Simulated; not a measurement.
Si: opening a crack plane

Si, Fd-3m, a = 5.444 Å. The program: r2SCAN, PAW, 500 eV, Γ-centred 8×8×3 mesh on 6 atoms, Gaussian smearing 0.05 eV; no spin polarisation. One cut on (111) per cell of 6 atoms is opened rigidly by x, between planes of Si and Si that stand 2.36 Å apart; y is the energy per area (12.834 Å², 1 eV/Å² = 16.02 J/m²).

| x (Å) | y (J/m²) |
| --- | --- |
| 0.00 | 0.000 |
| 0.25 | 0.251 |
| 0.50 | 0.754 |
| 0.75 | ? |
| 1.00 | 1.820 |
| 1.50 | 2.615 |
| 2.00 | 3.093 |
| 3.00 | 3.406 |
| 4.50 | 3.448 |
| 6.00 | 3.451 |

Question: Fit the universal binding curve y = W[1 − (1 + x/l) e^(−x/l)] to the other rows, give the peak stress, and predict the missing value.

Answer: Least squares gives W = 3.48 J/m² and l = 0.560 Å. The stress dy/dx peaks at x = l with W/(e l) = 22.9 GPa, for rigid faces. At x = 0.75: x/l = 1.339, y = 1.347 J/m². The run gave 1.305 J/m², so the fit is 0.042 J/m² too high, within twice the rms miss on the fitted rows (0.032 J/m²).

Cost: 12 runs of about 1.6 core-minutes in all, on Oxide Virtual Turin-like Processor (Zen 5) (shared hosts).